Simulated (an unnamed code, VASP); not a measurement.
# Ga2TeS: VASP beside the unnamed code

Wanted: the spread between two codes on one cell, functional and k mesh. The cell is taken from a series of runs on this material, whose earlier steps may have relaxed, scaled, displaced or heated it; both programs get it as it stands.

Program: the unnamed code. Level of theory: plane waves, with VASP 6.6.1 beside it; PBE. Results are calculated unless marked as measured.

## (1) The structure

The cell holds 4 atoms: 1 Te, 2 Ga and 1 S. Its edges and angles: a = 3.898 Å, b = 3.898 Å, c = 33.552 Å, α = 90.0°, β = 90.0°, γ = 120.0°. Vacuum lies along c.

Structure file:

```xyz
4
Lattice="3.8978 0.0000 0.0000 -1.9489 3.3756 0.0000 0.0000 0.0000 33.5519" Properties=species:S:1:pos:R:3
Te    0.0000    0.0000    7.8986
Ga    1.9489    1.1252   11.7411
Ga    1.9489    1.1252    9.2717
S     0.0000    0.0000   12.6972
```

## (2) VASP: single point, PBE

With cell and atoms fixed, the geometry can't cause a difference; cores, projectors, grids and the points listed under the comparison can.

Lines of VASP's logs that name or quote its potential files are left out.

File INCAR:

```
SYSTEM = Ga2TeS
PREC = Accurate
ENCUT = 400
EDIFF = 1E-06
NELM = 120
ISMEAR = -1
SIGMA = 0.05
LREAL = .FALSE.
ALGO = Normal
GGA = PE
NBANDS = 25
LORBIT = 11
LWAVE = .FALSE.
LCHARG = .FALSE.
ISIF = 2
LDIPOL = .TRUE.
IDIPOL = 3
DIPOL = 0.5 0.5 0.31
LVHAR = .TRUE.
LASPH = .TRUE.
GGA_COMPAT = .FALSE.
EFERMI = MIDGAP
NELMDL = -8
```

File POSCAR:

```
Ga2TeS
1.0
    3.8977709551     -0.0000000029      0.0000000000
   -1.9488854750      3.3755686667      0.0000000000
    0.0000000000      0.0000000000     33.5519239755
Te Ga S
1 2 1
Direct
    0.0000000000      0.0000000000      0.2354137336
    0.6666666667      0.3333333333      0.3499386718
    0.6666666667      0.3333333333      0.2763398136
    0.0000000000      0.0000000000      0.3784334656
```

File KPOINTS:

```
Automatic mesh
0
Gamma
8 8 1
0 0 0
```

The projector-augmented-wave data sets are Te, Ga_d and S (PBE family, release 64).

Started as:

```
> mpirun -np 1 vasp_std
```

Numbers of over 12 decimals in the logs are rounded to 6 here.

Log:

```text
[banner, memory and clock lines left out]
running    1 mpi-ranks, on    1 nodes
 distrk:  each k-point on    1 cores,    1 groups
 distr:  one band on    1 cores,    1 groups

 POSCAR found type information on POSCAR TeGaS
 POSCAR found :  3 types and       4 ions
 LDA part: xc-table for (Slater+PW92), standard interpolation
 POSCAR, INCAR and KPOINTS ok, starting setup
 FFT: planning ... GRIDC
 FFT: planning ... GRID_SOFT
 FFT: planning ... GRID
 WAVECAR not read
 entering main loop
       N       E                     dE             d eps       ncg     rms          rms(c)
DAV:   1     0.211155425839E+03    0.21116E+03   -0.14271E+04   604   0.103E+03
DAV:   2     0.100370403941E+02   -0.20112E+03   -0.19782E+03   617   0.234E+02
DAV:   3    -0.141362695907E+02   -0.24173E+02   -0.23989E+02   685   0.865E+01
DAV:   4    -0.151600972272E+02   -0.10238E+01   -0.10211E+01   736   0.190E+01
DAV:   5    -0.151859596666E+02   -0.25862E-01   -0.25851E-01   767   0.258E+00
DAV:   6    -0.151864841821E+02   -0.52452E-03   -0.52443E-03   792   0.351E-01
DAV:   7    -0.151865043816E+02   -0.20200E-04   -0.20199E-04   776   0.652E-02
DAV:   8    -0.151865047636E+02   -0.38205E-06   -0.38229E-06   640   0.996E-03    0.796E+00
DAV:   9    -0.148373114608E+02    0.34919E+00   -0.87701E-01   726   0.138E+01    0.490E+00
DAV:  10    -0.148054838832E+02    0.31828E-01   -0.52426E-01   772   0.108E+01    0.135E+00
DAV:  11    -0.148086424281E+02   -0.31585E-02   -0.10240E-01   600   0.329E+00    0.398E-01
DAV:  12    -0.148078905636E+02    0.75186E-03   -0.16127E-02   630   0.119E+00    0.136E-01
DAV:  13    -0.148078009622E+02    0.89601E-04   -0.22215E-03   616   0.536E-01    0.132E-01
DAV:  14    -0.148078315501E+02   -0.30588E-04   -0.54139E-04   632   0.357E-01    0.763E-02
[...]
DAV:  19    -0.148081446077E+02   -0.10339E-03   -0.95724E-06   528   0.378E-02    0.484E-03
DAV:  20    -0.148081767750E+02   -0.32167E-04   -0.15785E-06   439   0.100E-02    0.273E-03
DAV:  21    -0.148082088600E+02   -0.32085E-04   -0.14191E-06   422   0.662E-03    0.895E-04
DAV:  22    -0.148082171151E+02   -0.82551E-05   -0.13860E-07   480   0.356E-03    0.626E-04
DAV:  23    -0.148082245677E+02   -0.74526E-05   -0.12892E-07   392   0.234E-03    0.446E-04
DAV:  24    -0.148082282653E+02   -0.36976E-05   -0.73360E-08   440   0.144E-03    0.405E-04
DAV:  25    -0.148082303546E+02   -0.20893E-05   -0.40895E-08   421   0.136E-03    0.286E-04
DAV:  26    -0.148082304554E+02   -0.10082E-06   -0.57055E-09   407   0.829E-04
   1 F= -.14808230E+02 E0= -.14808228E+02  d E =-.512292E-05
```

From OUTCAR (step 2):

```text
ion  position               nearest neighbor table
   1  0.000  0.000  0.235-   3 2.64   3 2.64   3 2.64
   2  0.667  0.333  0.350-   4 2.45   4 2.45   4 2.45   3 2.47
   3  0.667  0.333  0.276-   2 2.47   1 2.64   1 2.64   1 2.64
   4  0.000  0.000  0.378-   2 2.45   2 2.45   2 2.45

  LATTYP: Found a hexagonal cell.
 ALAT       =     3.8977709551
 C/A-ratio  =     8.6079773188

 Subroutine GETGRP returns: Found  6 space group operations
 (whereof  6 operations were pure point group operations)

The static configuration has the point symmetry C_3v.

 Found     10 irreducible k-points:

   k-points           NKPTS =     10   k-points in BZ     NKDIM =     10   number of bands    NBANDS=     25

   dimension x,y,z NGX =    28 NGY =   28 NGZ =  224
   dimension x,y,z NGXF=    56 NGYF=   56 NGZF=  448

   ENCUT  =  400.0 eV  29.40 Ry    5.42 a.u.   6.36  6.36 54.71*2*pi/ulx,y,z

   NELECT =      38.0000    total number of electrons

 k-points in reciprocal lattice and weights: Automatic mesh
   0.00000000  0.00000000  0.00000000       0.016
   0.12500000  0.00000000  0.00000000       0.094
   0.25000000  0.00000000  0.00000000       0.094
   0.37500000  0.00000000  0.00000000       0.094
   0.50000000  0.00000000  0.00000000       0.047
   0.12500000  0.12500000  0.00000000       0.094
   0.25000000  0.12500000  0.00000000       0.188
   0.37500000  0.12500000  0.00000000       0.188
   0.25000000  0.25000000  0.00000000       0.094
   0.37500000  0.25000000  0.00000000       0.094

 dipolmoment           0.000000      0.000000      0.044297 electrons x Angstroem

 average (electrostatic) potential at core
       1 -97.0168       2 -73.5476       3 -73.1602       4 -94.6221

 E-fermi :  -2.5589

 k-point     1 :       0.0000    0.0000    0.0000
  band No.  band energies     occupation
    ...
     15      -5.0714      2.00000
     16      -5.0714      2.00000
     17      -3.7293      2.00000
     18      -3.0302      1.99984
     19      -3.0302      1.99984
     20      -2.1224      0.00032
     21      -0.1705      0.00000
     22       0.7590      0.00000
     23       0.7590      0.00000
     24       1.4149      0.00000
    ...

 k-point     2 :       0.1250    0.0000    0.0000
  band No.  band energies     occupation
    ...
     15      -5.7030      2.00000
     16      -5.2412      2.00000
     17      -4.2991      2.00000
     18      -3.5648      2.00000
     19      -3.3451      2.00000
     20      -1.4829      0.00000
     21      -0.0000      0.00000
     22       0.8153      0.00000
     23       1.0509      0.00000
     24       1.5005      0.00000
    ...

 k-point     3 :       0.2500    0.0000    0.0000
  band No.  band energies     occupation
    ...
     15      -6.3007      2.00000
     16      -5.6012      2.00000
     17      -5.4565      2.00000
     18      -3.9365      2.00000
     19      -3.7230      2.00000
     20      -1.1798      0.00000
     21      -0.6816      0.00000
     22       1.0480      0.00000
     23       1.4610      0.00000
     24       1.6831      0.00000
    ...

  Total       -0.0821569     -0.0821569     -0.0604404     -0.0000000     -0.0000000      0.0000000
  in kB       -0.2981770     -0.2981770     -0.2193598     -0.0000000     -0.0000000      0.0000000
  external PRESSURE =      -0.2719046 kB  Pullay stress =       0.0000000 kB

  energy-cutoff  :      400.00
  volume of cell :      441.45
      direct lattice vectors                 reciprocal lattice vectors
     3.897770955 -0.000000003  0.000000000     0.256556892  0.148123190  0.000000000
    -1.948885475  3.375568667  0.000000000     0.000000000  0.296246381  0.000000000
     0.000000000  0.000000000 33.551923976     0.000000000  0.000000000  0.029804550

 POSITION                                       TOTAL-FORCE (eV/Angst)
 -----------------------------------------------------------------------------------
      0.00000      0.00000      7.89858        -0.000000      0.000000     -0.027533
      1.94889      1.12519     11.74112         0.000000     -0.000000     -0.015002
      1.94889      1.12519      9.27173        -0.000000      0.000000      0.026139
      0.00000      0.00000     12.69717        -0.000000      0.000000      0.016396
 -----------------------------------------------------------------------------------
    total drift:                                0.000008     -0.000004     -0.004769

  FREE ENERGIE OF THE ION-ELECTRON SYSTEM (eV)
  ---------------------------------------------------
  free  energy   TOTEN  =       -14.8082304554 eV

  energy  without entropy=      -14.8082253325  energy(sigma->0) =      -14.80822789

 vacuum level on the upper side and lower side of the slab         2.479         1.870

 total charge
# of ion       s       p       d       tot
------------------------------------------
    1        1.381   2.025   0.033   3.439
    2        0.883   0.645   9.991  11.519
    3        0.919   0.752   9.974  11.645
    4        1.345   2.331   0.000   3.676
--------------------------------------------------
tot          4.528   5.753  19.998  30.279

[... 3 further parts left out ...]
```

## (3) the unnamed code: single point, PBE

The unnamed code runs on its default PAW (the set named soft_2) files.

The same cell, functional, mesh and smearing now go to the unnamed code, which takes its cutoff from its data sets.

File input.yaml:

```yaml
crystal:
  lattice:
    - [3.8977709551, -2.9e-09, 0.0]
    - [-1.948885475, 3.3755686667, 0.0]
    - [0.0, 0.0, 33.5519239755]
  atoms:
    - { symbol: Te, position: [0.0, 0.0, 0.2354137336] }
    - { symbol: Ga, position: [0.6666666667, 0.3333333333, 0.3499386718] }
    - { symbol: Ga, position: [0.6666666667, 0.3333333333, 0.2763398136] }
    - { symbol: S, position: [0.0, 0.0, 0.3784334656] }
  periodic: [true, true, false]
kpoints:
  mp_grid: { grid: [8, 8, 1] }
  band_path:
    path:
      - [0.0, 0.0, 0.0]
      - [0.5, 0.0, 0.0]
      - [0.33333333, 0.33333333, 0.0]
      - [0.0, 0.0, 0.0]
    npoints: 20
scf:
  occupations: { method: fermi_dirac, width: 0.05 }
  n_extra_bands: 8
hamiltonian:
  xc: pbe
  pseudopotentials: { kind: paw }
output:
  forces: true
  stress: true
  populations: true
  write_bands: true
```

Started as:

```
> dft run input.yaml --threads 4 --pin off --max-ram 8192MiB --backend cpu --events-out ev --progress --plain --runs-dir out
```

Log:

```text
scf.n_extra_bands = 8 over 24 filled bands (N_el = 48.0): the run solves 32 bands
Engine: dft, x86_64-unknown-linux-gnu
Pseudopotentials: kind: paw
Pseudopotential: Te, paw, valence charge 16, recommended cutoff 420 eV (normal), Te.paw
Pseudopotential: Ga, paw, valence charge 13, recommended cutoff 420 eV (normal), Ga.paw
Pseudopotential: S, paw, valence charge 6, recommended cutoff 420 eV (normal), S.paw
Functional definition: PBE
  parameter kappa = 0.804
  parameter beta = 0.066725
  exchange = pbe_x(kappa = kappa, mu = beta*pi^2/3)
  correlation = pbe_c(beta = beta)
Crystal: 4 atoms, lattice volume = 441.449 Å³
Basis set: ecut = 420 eV, 8729 PW (Γ), exchange–correlation on 54×54×450 points (8 copies of the dense FFT grid, shifted against one another)
Bands: 32, of which v1, the nominal top of the filled ones, is band 24 counted from 1 (23 counted from 0)
Symmetry: 6 space group operations
Space group: P3m1 (ITA 156), of the structure as read, at distance tolerance 7.6e-5 Å
k-points: 10 of 64 (time reversal used)
Non-local potential: Te, projectors of the file, l = 0: 2, l = 1: 2, l = 2: 2, l = 3: 2
Non-local potential: Ga, projectors of the file, l = 0: 2, l = 1: 2, l = 2: 3, l = 3: 1
Non-local potential: S, projectors of the file, l = 0: 2, l = 1: 2, l = 2: 2
PAW form: soft (Blöchl's): semilocal exchange-correlation on the pseudo side does not see the compensation charge
PAW one-centre angular grid: Te, 590 points (default); XC on 64 Gauss nodes
PAW one-centre angular grid: Ga, 590 points (default); XC on 64 Gauss nodes
PAW one-centre angular grid: S, 110 points (default); XC on 64 Gauss nodes
Initial density: superposition of atomic densities (neutral atoms: chi_scale 0, normalization atom), corrected by the library's trained network
Initial wavefunctions: pseudopotential atomic-orbital guess
Functional: x = pbe(κ = 0.804, μ = 0.219515), c = pbe(β = 0.066725)
SCF iter   1: F=—  HF=-15449.816151 eV  |F-HF|=—  |Δ(HF+E_count)|=         —  Δρ=9.81e-4  dr2=1.71e-2  ethr=1.77e-3  ⟨swp⟩=12.3  Hψ=2152  notcnv=0  defer=10
preconditioner: auto → Resta (q_TF=auto, 1.885 Å⁻¹)  ε∞=1.5  [insulator: Δε(μ)=0.982 eV  Ē_g=14.697 eV  σ=0.050 eV  W_gap=1.00  n_scr=38 (ndim 8)  ℏωp=10.9 eV  f_vac=0.741  D(μ)=0.00/eV (n_scr^D=0)  ε∞_Penn≈1.5  vacuum switching on, ρ_ref=1.6e-2 e/Å³]
SCF iter   2: F=—  HF=-15449.822794 eV  |F-HF|=—  |Δ(HF+E_count)|=   6.64e-3  Δρ=1.12e-3  dr2=7.17e-2  ethr=3.56e-5  ⟨swp⟩=2.9  Hψ=721  notcnv=0  defer=33
SCF iter   3: F=—  HF=-15449.815701 eV  |F-HF|=—  |Δ(HF+E_count)|=   7.09e-3  Δρ=4.16e-4  dr2=2.47e-3  ethr=3.56e-5  ⟨swp⟩=3.2  Hψ=489  notcnv=0  defer=33
SCF iter   4: F=—  HF=-15449.815687 eV  |F-HF|=—  |Δ(HF+E_count)|=   1.46e-5  Δρ=1.93e-4  dr2=3.43e-4  ethr=5.14e-6  ⟨swp⟩=3.3  Hψ=760  notcnv=0  defer=32
SCF iter   5: F=—  HF=-15449.815845 eV  |F-HF|=—  |Δ(HF+E_count)|=   1.58e-4  Δρ=9.14e-5  dr2=2.58e-5  ethr=7.15e-7  ⟨swp⟩=3.0  Hψ=455  notcnv=0  defer=32
SCF iter   6: F=—  HF=-15449.815813 eV  |F-HF|=—  |Δ(HF+E_count)|=   3.23e-5  Δρ=3.86e-5  dr2=1.27e-5  ethr=5.37e-8  ⟨swp⟩=2.9  Hψ=608  notcnv=0  defer=32
SCF iter   7: F=—  HF=-15449.815814 eV  |F-HF|=—  |Δ(HF+E_count)|=   1.53e-6  Δρ=1.37e-5  dr2=6.43e-7  ethr=2.66e-8  ⟨swp⟩=2.8  Hψ=568  notcnv=0  defer=32
SCF iter   8: F=-15449.815815 eV  HF=-15449.815815 eV  |F-HF|=4.67e-8  |Δ(HF+E_count)|=   5.27e-7  Δρ=2.43e-6  dr2=2.48e-8  ethr=2.08e-10  ⟨swp⟩=17.6  Hψ=2303  notcnv=0
SCF 1 converged in 8 iterations: F = -15449.815815 eV  dr2 = 2.48e-8
  greatest PAW one-centre occupation: 0.998 electrons in one spin orbital (limit 2), on the Te atom at site 0 (counted from 0), in its partial waves of l = 2
NSCF: frozen V_eff on 61 k-points
SCF converged after 8 iterations
Free energy (F): -15449.815815 eV
Harris-Foulkes:  -15449.815815 eV  (|F-HF|=4.67e-8)
Internal energy: -15449.815810 eV  (E = F + TS)
E sigma→0 (E₀):  -15449.815813 eV
Entropy (-TS):   -0.000005 eV (-0.001 meV/atom)
Fermi energy:    -4.734386 eV
--- Per-component energies (eV) ---
  E_band       = -1001.531453
  E_kinetic    = 515.737190
  E_local      = -104220.815889  (includes V_loc(G=0)·N_el)
  E_nonlocal   = 567.548508
  E_hartree    = 51824.225032
  E_xc         = -357.918539
  E_vxc        = -305.166201  (∫ρ·V_xc dr)
  E_paw        = -9240.216999  (= ΣΔE_a)
  E_vpaw       = -1207.298210  (= ΣTr[D̂ρ^β])
  E_aug_tail   = -0.000417  (compensation charges beyond the density's cutoff)
  E_ewald      = 45461.625303
  E_smearing   = -0.000005  (= −TS)
  E_closure    = 0.000000  (closes the sum)
  Σ components = -15449.815815   (vs F -15449.815815, Δ=0.00e0)
--- Forces (eV/Å), atoms counted from 1 ---
  atom   1  Te     0.00000000     0.00000000    -0.00076581
  atom   2  Ga     0.00000000    -0.00000000    -0.00293535
  atom   3  Ga    -0.00000000    -0.00000000     0.00590587
  atom   4  S      0.00000000     0.00000000    -0.00223572
  max |Σ_I F_I| component: 3.10e-5 eV/Å
--- 2D stress c σ (N/m, compression-positive) ---
       -0.015048      -0.000000      -0.000000
        0.000000      -0.015048       0.000000
        0.000000       0.000000       0.000000
  P = ½ c Tr σ = -0.0150 N/m
--- Band table (eV; the first three rows and the last of 10) ---
  k-point 0: bands = [... 20 lower, -7.2494, -5.9115, -5.2092, -5.2092, -4.2942, -2.3321, -1.4233, -1.4233, ... 4 higher]
  k-point 1: bands = [... 20 lower, -7.4192, -6.4724, -5.7480, -5.5233, -3.6567, -2.1753, -1.3603, -1.1333, ... 4 higher]
  k-point 2: bands = [... 20 lower, -7.7794, -7.6311, -6.1133, -5.9070, -3.3582, -2.8542, -1.1287, -0.7248, ... 4 higher]
  k-point 9: bands = [... 20 lower, -8.6838, -7.8519, -7.1427, -6.9283, -3.1536, -2.7436, -1.1290, -0.5563, ... 4 higher]
  the weakly bound empty levels are not read free of the cell's end (no_gap_told)
--- Löwdin populations: 4 sites ---
  site symbol       q [e]
     0     Te     15.7876
     1     Ga     12.7639
     2     Ga     13.1710
     3      S      6.1472
  spilling = 0.002714 (of n_electrons = 48.000000)
```

Wall time 3.8 s (4 threads of AMD EPYC 9R45 (Zen 5), shared host); peak memory 1.1 GiB.

## (4) Side by side

Known differences besides the potentials themselves: the unnamed code cuts the interaction across the vacuum, VASP repeats the sheet with a dipole correction (LDIPOL); the data sets hold 48 valence electrons in the unnamed code (on its default PAW (the set named soft_2) files) and 38 in VASP; the cutoff is 420 eV in the unnamed code and 400 eV in VASP. Total energies have different zeros and are not compared.

Compared:

```tsv
quantity	unnamed code	VASP	difference
gap on the k mesh (eV)	0.915	0.908	+0.007
```

The largest component of a force difference here is 27 meV/Å. A gap on the mesh is an upper bound, since the band edges may lie between its points. Where the cell holds vacuum, a pressure given here is an average over it and none of the material.

## (5) What came out

```
difference in gap on the k mesh (single point, PBE) : 0.0072 eV
r.m.s. force difference (single point, PBE)         : 12 meV/Å
```

The r.m.s. force difference is 12 meV/Å (single point, PBE), at about the 12 meV/Å picked in this series as the mark of a large difference. The data sets hold unlike numbers of valence electrons (48 in the unnamed code and 38 in VASP), so part of the differences may come from the potentials. How closely two codes agree says nothing of how well the functional describes the real material.

[Lines on the potential files, build, host, timing and source positions are cut from VASP's logs without a mark.]

[Logs are printed without paths, hosts, clocks, repeated set-up lines and the standing remarks that a program may print on its own settings, such as how far it seeks lower states.]

[Hosts, paths, dates, database ids (printed as entryN), source tags and the programs' standing remarks are cut or masked in the printed files.]

[VASP runs that did not converge can be left out without a line of their own.]
